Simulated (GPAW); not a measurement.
Runs of GPAW 26.7.0 on Ru. The structure is hexagonal, space group P6_3/mmc (No. 194). The conventional cell has a = 2.706 Å, b = 2.706 Å, c = 4.282 Å, α = 90.00°, β = 90.00°, γ = 120.00°. Ru (site symmetry -6m2) has 12 Ru at 2.65 to 2.71 Å as nearest neighbours. 

```csv
task,level,potentials or basis,spin,cell,k mesh,optimizer,fmax,max steps,target pressure,eigensolver,gap on the mesh (eV),pressure (GPa),relaxed volume (Å³/atom)
relaxation of cell and atoms,PBEsol+D4,"PAW data sets generated in the run's folder for this functional, pw",off,relaxed,8 × 8 × 5,BFGS,0.02 eV/Å,40,-,-,none,0.0,(c)
relaxation of cell and atoms,revPBE,"the program's PAW data sets (release 1.2.1) made for this functional, pw",off,relaxed to 1 GPa,11 × 11 × 6,FIRE,0.02 eV/Å,100,1 GPa,-,none,1.0,-
relaxation of cell and atoms,BLYP+D3(BJ),"PAW data sets generated in the run's folder for this functional, pw",off,relaxed,11 × 11 × 6,BFGS,0.01 eV/Å,100,-,davidson,none,0.0,13.52
band structure,revPBE,"the program's PAW data sets (release 1.2.1) made for this functional, pw",off,as given,11 × 11 × 6,-,-,-,-,-,-,7.3,-
relaxation of cell and atoms,RPBE,"the program's PAW data sets (release 1.2.1) made for this functional, pw",off,relaxed to 5 GPa,8 × 8 × 5,BFGS,0.02 eV/Å,100,5 GPa,-,none,5.0,-
relaxation of cell and atoms,revPBE+D4,"the program's PAW data sets (release 1.2.1) made for this functional, pw",off,relaxed,11 × 11 × 6,BFGS,0.02 eV/Å,100,-,-,none,0.0,(b)
band structure,r2SCAN,"GPAW PAW data sets (gpaw-data 1.2.1), pw","SOC, no magnetisation",as given,8 × 8 × 5,-,-,-,-,-,-,-0.8,-
band structure,BLYP,"PAW data sets generated in the run's folder for this functional, pw",off,as given,11 × 11 × 6,-,-,-,-,davidson,-,16.8,-
relaxation of cell and atoms,RPBE,"the program's PAW data sets (release 1.2.1) made for this functional, pw",off,relaxed,11 × 11 × 6,BFGS,0.02 eV/Å,60,-,-,none,0.0,(a)
relaxation of cell and atoms,PBEsol,"PAW data sets generated in the run's folder for this functional, pw",off,relaxed,8 × 8 × 5,LBFGS,0.05 eV/Å,60,-,-,none,0.1,13.26
```

Alike in all rows: cutoff (eV) 600; smearing fermi-dirac 0.05 eV.

Question: Estimate the missing entries.

Answer: (a) 13.95; (b) 13.46; (c) 13.14.

Caveats: the real-space grid changes only in steps as the cell moves (some runs); pairwise dispersion overbinds metals, which lowers pressure and volume (some runs); spin-orbit coupling was added after a scalar SCF, so levels and gaps hold it while energy, forces, pressure and moments don't (some runs); this program's spin-orbit splittings come out too wide for heavy elements (some runs); the PAW data sets were made with another functional, which shifts forces and pressure a little (some runs); so large a pressure means that the cell lies far from this level's equilibrium, or that cutoff or potentials fall short (some runs).

A k mesh can miss the band edges, and rows without SOC leave out spin-orbit coupling on Ru.

A gap of «none» marks a metal or a gap under the smearing width.

Runs at the PBE level aren't shown here.

Timing: 10 timed runs behind this (inputs of 2 atoms) took 46 s to 2.8 min of wall time each (median 72 s), on one thread of Arm Neoverse V1. Of these: BLYP band structure, 46 s; PBEsol cell relaxation, 63 s; PBEsol+D4 cell relaxation, 69 s; RPBE cell relaxation (2 runs), 57 s to 1.9 min each; revPBE+D4 cell relaxation, 86 s; revPBE cell relaxation, 2.8 min. The times give a sense of scale, and aren't a controlled comparison. The hosts were shared with other jobs.
